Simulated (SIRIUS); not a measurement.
# SnS under changes of volume

One of the cells (34.810 Å³/atom); the others are scaled copies at fixed shape and fractional positions:

```xyz
2
Lattice="0.0000 3.2651 3.2651 3.2651 0.0000 3.2651 3.2651 3.2651 0.0000" Properties=species:S:1:pos:R:3 pbc="T T T"
Sn    0.0000    0.0000    0.0000
S     1.6326    1.6326    1.6326
```

Measurements of this composition are mostly on another form, of space group No. 62.

- Program: SIRIUS 7.12.0
- Functional: LDA
- Potentials or basis: all-electron FP-LAPW
- Cutoff: 158 eV
- Basis: apw+lo standard
- k mesh: 7 × 7 × 7
- Occupations: fermi-dirac, width 0.05 eV
- Spin: no spin polarisation

```csv
volume (Å³/atom),energy over the lowest point (meV/atom),gap on the mesh (eV)
32.722,0.00,0.10
33.418,5.41,0.17
34.114,13.67,0.23
34.810,24.55,0.28
35.506,38.35,0.34
36.203,54.47,0.39
36.899,?,?
```

Problem. What does the run at 36.899 Å³/atom give?

Solution. Energy over the lowest point 72.40 meV/atom; gap on the mesh 0.44 eV.

Worked out: A Birch-Murnaghan fit of order 3 (a polynomial in V^(-2/3)) to the other rows has its minimum at 31.80 Å³/atom, just outside them, with B0 = V·E''(V) = 32 GPa (rough, since the energies scatter). It gives 73.11 meV/atom at 36.899 Å³/atom, against the run's 72.40. A straight line through the other rows of the gap, of slope 2.84 eV per unit of ln V, extrapolates to 0.45 eV, against the run's 0.44.

Energies are extrapolated to zero smearing.

Caveats: spin-orbit coupling is left out, which moves the levels of the heavy elements; an odd mesh through Γ misses points on the zone boundary, where band edges often lie.

Timing: 7 timed runs behind this (LDA equation of state; inputs of 2 atoms) needed 46 to 51 s of wall time each (median 48 s), on one thread of Arm Neoverse V2. The hosts were shared with other jobs.
